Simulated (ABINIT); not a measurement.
Runs of ABINIT 10.8.3 (patched build) on HgS. It takes space group F-43m (No. 216, cubic). Conventional cell: a = 5.852 Å, b = 5.852 Å, c = 5.852 Å, α = 90.00°, β = 90.00°, γ = 90.00°. Around Hg (site symmetry -43m) lie 4 S at 2.53 Å. S (site symmetry -43m) is surrounded by 4 Hg at 2.53 Å. Measurements of this composition are mostly on another form, of space group No. 152.

| task | level | potentials or basis | k mesh | cutoff (eV) | fine-grid cutoff | mesh quality | gap on the mesh (eV) | pressure (GPa) |
| --- | --- | --- | --- | --- | --- | --- | --- | --- |
| single point | PBE | JTH PAW PBE v2.0 | 5 × 5 × 5 | 544 | 1088.46 eV | coarse | none | 4.4 |
| band structure | LDA | JTH PAW LDA v2.0 | 8 × 8 × 8 | 544 | 1088.46 eV | not flagged | none | (a) |
| band structure | WC | PseudoDojo NC SR PBEsol v0.4.1 standard | 8 × 8 × 8 | 898 | - | not flagged | none | 0.9 |
| single point | PBE | JTH PAW PBE v2.0 | 3 × 3 × 3 | 544 | 1088.46 eV | coarse | none | 5.4 |
| band structure | LDA | PseudoDojo NC SR LDA v0.4 stringent | 8 × 8 × 8 | 816 | - | not flagged | none | -1.5 |
| single point | LDA | JTH PAW LDA v2.0 | 5 × 5 × 5 | 544 | 1088.46 eV | coarse | none | (b) |
| single point | LDA | PseudoDojo NC SR LDA v0.4.1 standard | 6 × 6 × 6 | 707 | - | not flagged | none | - |

Alike in all rows: no spin polarisation; cell as given; smearing fermi-dirac 0.05 eV.

Task: Estimate the missing entries.

Result: (a) -1.2; (b) -1.1.

Caveats: some runs use coarse meshes; spin-orbit coupling is left out, which moves the levels of the heavy elements (some runs); the potentials were made for another functional, which shifts forces and pressure (some runs).

A k mesh can miss the band edges, and the runs leave out spin-orbit coupling on Hg.

A gap of «none» marks a metal or a gap under the smearing width.

The runs don't all hold the same shells in valence.

Wall time of the runs with 2 atoms in the input: PBE single point (2 runs), 10 to 18 s each; LDA single point (2 runs), 14 to 16 s each; LDA band structure (2 runs), 2.2 to 3.4 min each; WC band structure, 4.7 min. They ran on one thread of Arm Neoverse V1 or Arm Neoverse V2. Launch command: `abinit run.abi > log 2>&1`. The times give a sense of scale, and aren't a controlled comparison. The hosts were shared, so the times are rough.
